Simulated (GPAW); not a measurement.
The system is AlRh.

```
Rh Al
1.0
     2.97732    0.00000    0.00000
     0.00000    2.97732    0.00000
     0.00000    0.00000    2.97732
Rh Al
1 1
Direct
  0.50000 0.50000 0.50000
  0.00000 0.00000 0.00000
```

The cell comes from a database or a generator and needn't be the stable form of this composition.

| Quantity | Value |
| --- | --- |
| Program | GPAW 26.7.0 |
| Task | single point |
| Functional | PBE |
| Potentials or basis | GPAW PAW data sets (gpaw-data 1.2.1) |
| Cutoff | 600 eV |
| Basis | pw |
| k mesh | 9 × 9 × 9 |
| Occupations | fermi-dirac, width 0.05 eV |
| Spin | no spin polarisation |

On this cell: pressure 6.7 GPa; largest force zero by symmetry; band gap on the k mesh none (metal or under the smearing width).

The same run follows on a disturbed copy (atoms moved at random, drawn with an rms of 0.05 Å):

```
CELL_PARAMETERS angstrom
2.97732 0.00000 0.00000
0.00000 2.97732 0.00000
0.00000 0.00000 2.97732
ATOMIC_POSITIONS crystal
Rh 0.52445 0.52278 0.51101
Al 0.99278 0.00639 0.00155
```

What changes?

The energy (extrapolated to zero smearing) moves by +20.4 meV/atom; pressure 7.6 GPa; largest force 0.749 eV/Å; band gap on the k mesh none (metal or under the smearing width).

Forces in eV/Å, atoms in the order of the input:
```
Rh  -0.639 -0.338 -0.196
Al   0.639  0.338  0.196
```

Stress tensor (GPa, compression positive):
```
7.33 0.75 0.43
0.75 7.67 0.23
0.43 0.23 7.75
```

Timing: of two timed runs behind this (PBE single point; inputs of 2 atoms), the shorter took 15 s of wall time and the longer 2.1 min, on one thread of Arm Neoverse V1. The hosts were shared with other jobs.
